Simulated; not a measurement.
A plane-wave DFT run (scalar-relativistic PAW potentials unless the input names others): input and command.

```yaml
crystal:
  lattice:
    - [5.779328, -0.258429, 0.402705]
    - [-0.238491, 6.059613, 0.399976]
    - [0.41278, 0.452176, 5.860945]
  atoms:
    - { symbol: ZRx, position: [0.2681868518, 0.8056352202, 0.3109187282] }
    - { symbol: Zr, position: [0.1883300476, 0.0320522234, 0.7835513061] }
    - { symbol: Zr, position: [0.337466011, 0.5251630934, 0.9381410408] }
    - { symbol: Zr, position: [0.5585636215, 0.3879663931, 0.4857278912] }
    - { symbol: Zr, position: [0.6669294632, 0.1614300467, 0.0285719287] }
    - { symbol: Zr, position: [0.7076489329, 0.8682360758, 0.6125486507] }
    - { symbol: Al, position: [0.0502466102, 0.2465481393, 0.3047700803] }
    - { symbol: Al, position: [0.0004917119, 0.4697905148, 0.6615568275] }
    - { symbol: Al, position: [0.8265401026, 0.655355257, 0.079502467] }
    - { symbol: "N", position: [0.6939699456, 0.5143723127, 0.8015520069] }
    - { symbol: "N", position: [0.462000934, 0.8721981847, 0.9534070136] }
    - { symbol: "N", position: [0.4730536598, 0.0556163515, 0.4247468471] }
basis:
  ecutwfc: 420
kpoints:
  mp_grid: { grid: [6, 6, 6] }
hamiltonian:
  xc: pbe
scf:
  occupations: { method: gaussian, width: 0.1 }
  max_iter: 60
output:
  forces: true
  eigenvalues: true
  stress: true
```

```bash
dft run input.yaml --threads 2 --pin off --max-ram 4096MiB --backend cpu --events-out ev --progress --plain --runs-dir out
```

Question: Will this input run?

Answer: The program refuses it, because of an unknown element (crystal.atoms[0].symbol: "Zr" → "ZRx"). With the sound run's settings it is accepted.

Abridged log:
```
Error: YAML parse error: error: line 7 column 17: `ZRx` is not an element symbol (H … Og, case-exact)
 --> <input>:7:17
  |
5 |     - [0.41278, 0.452176, 5.860945]
6 |   atoms:
7 |     - { symbol: ZRx, position: [0.2681868518, 0.8056352202, 0.3109187282] }
  |                 ^ `ZRx` is not an element symbol (H … Og, case-exact)
8 |     - { symbol: Zr, position: [0.1883300476, 0.0320522234, 0.7835513061] }
9 |     - { symbol: Zr, position: [0.337466011, 0.5251630934, 0.9381410408] }
  |
```